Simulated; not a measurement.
# TlSn, one cell by several methods

```
CELL_PARAMETERS angstrom
3.58435 0.00000 0.00000
0.00000 3.58435 0.00000
0.00000 0.00000 4.33823
ATOMIC_POSITIONS crystal
Tl 0.00000 0.00000 0.00000
Sn 0.50000 0.50000 0.50000
```

Atom numbers follow the list: Tl1, Sn2.

The cell is COD entry 1539744, as deposited and not checked against the literature; nothing was relaxed. The listed cell was then made from it by scaling, straining or moving an atom.

No spin–orbit coupling, which matters for the heavy atoms here.

Methods: DFT, PBE, PAW with the program's default frozen-core files, scalar-relativistic; DFT, PBE, all-electron LAPW, scalar-relativistic.

For PAW: a Γ-centred 9×9×8 k mesh, Fermi–Dirac smearing of 0.08 eV, cutoff 420 eV, no spin polarisation. LAPW targets a basis error of 0.25 meV/atom. The runs share mesh, smearing and spin set-up. Plane-wave (PAW) pressures include the program's estimate of the Pulay term.

Stress and pressure are positive in compression.

The change that made this cell: volume scaled by 0.975.

| quantity | PAW | LAPW |
| --- | --- | --- |
| pressure (GPa) | 2.28 | 2.28 |
| stress xx (GPa) | 2.01 | 2.01 |
| stress zz (GPa) | 2.82 | 2.82 |

PAW's pressure differs from the LAPW value by about 0.01 GPa or less.

Of two timed runs behind this (inputs of 2 atoms), the shorter took 6.4 s of wall time and the longer 34 s, on one thread (processor not recorded). The program was a development build.
